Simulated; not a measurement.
Crystal: MgBr2.

```xyz
3
Lattice="3.8100 0.0000 0.0000 -1.9050 3.2996 0.0000 0.0000 0.0000 6.2600" Properties=species:S:1:pos:R:3 pbc="T T T"
Br    1.9050    1.0999    4.6950
Br    0.0000    2.1997    1.5650
Mg    0.0000    0.0000    0.0000
```

Program: an electronic-structure code. Alike in all runs: task band structure; potentials or basis all-electron LAPW, scalar-relativistic; no spin polarisation; cell as given; k mesh 8 × 8 × 5; smearing fermi-dirac 0.05 eV; basis error allowed 0.002 eV/atom.

**Question.** Order these runs on this cell by their band gap on the k mesh, lowest first.
A. level PBEsol; cutoff (eV) 174
B. level r2SCAN; cutoff (eV) 174
C. level LDA; cutoff (eV) 175

**Answer.** C (3.94 eV), A (4.12 eV), B (5.12 eV).

Time and hardware: 3 timed runs behind this (inputs of 3 atoms) needed 10 to 12 s of wall time each, on 2 threads of Arm Neoverse V2. The hosts were shared, and the program was a development build.
